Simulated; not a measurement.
Crystal: YZn.

```xyz
2
Lattice="3.5600 0.0000 0.0000 0.0000 3.5600 0.0000 0.0000 0.0000 3.5600" Properties=species:S:1:pos:R:3 pbc="T T T"
Y     0.0000    0.0000    0.0000
Zn    1.7800    1.7800    1.7800
```

| Item | Value |
| --- | --- |
| Program | unnamed code |
| Task | relaxation of cell and atoms |
| Functional | BLYP |
| Potentials or basis | built-in PAW |
| Cutoff | 420 eV (not typed: the program's choice for these potentials) |
| k mesh | 8 × 8 × 8 |
| Occupations | fermi-dirac, width 0.05 eV |
| Spin | no spin polarisation |

At the start: volume 22.56 Å³/atom.

Question: Where does the relaxation end?

Answer: It ends after 5 steps and the volume is 23.85 Å³/atom (+5.7 %); space group Pm-3m (No. 221, to 0.05 Å).

Step by step:
```
step  energy change (eV)  largest force (eV/Å)  volume (Å³)
   1              0.0000                0.0000        45.12
   2             -0.0225                0.0000        48.68
   3             -0.0260                0.0000        47.77
   4             -0.0261                0.0000        47.69
   5             -0.0264                0.0000        47.69
```

Final structure:
```
Y Zn
1.0
     3.62641    0.00000    0.00000
     0.00000    3.62641    0.00000
     0.00000    0.00000    3.62641
Y Zn
1 1
Cartesian
  0.0000 0.0000 0.0000
  1.8132 1.8132 1.8132
```

Caveat: the plane-wave basis is chosen anew once the cell has moved, so the energies of steps on either side of that aren't comparable; the PAW data sets come from PBE, with cores solved anew for the run's functional, which leaves a small shift of forces and pressure.

Timing: the BLYP cell relaxation behind this (2 atoms in its input) took 2.6 s (wall time) on 2 threads of Intel Xeon 6975P-C (Granite Rapids), with a peak memory of 0.38 GiB. The command was `dft run input.yaml --threads 2 --pin off --max-ram 5632MiB --backend cpu --events-out ev --progress --plain --runs-dir out`. The host was shared with other jobs. The program was a development build.
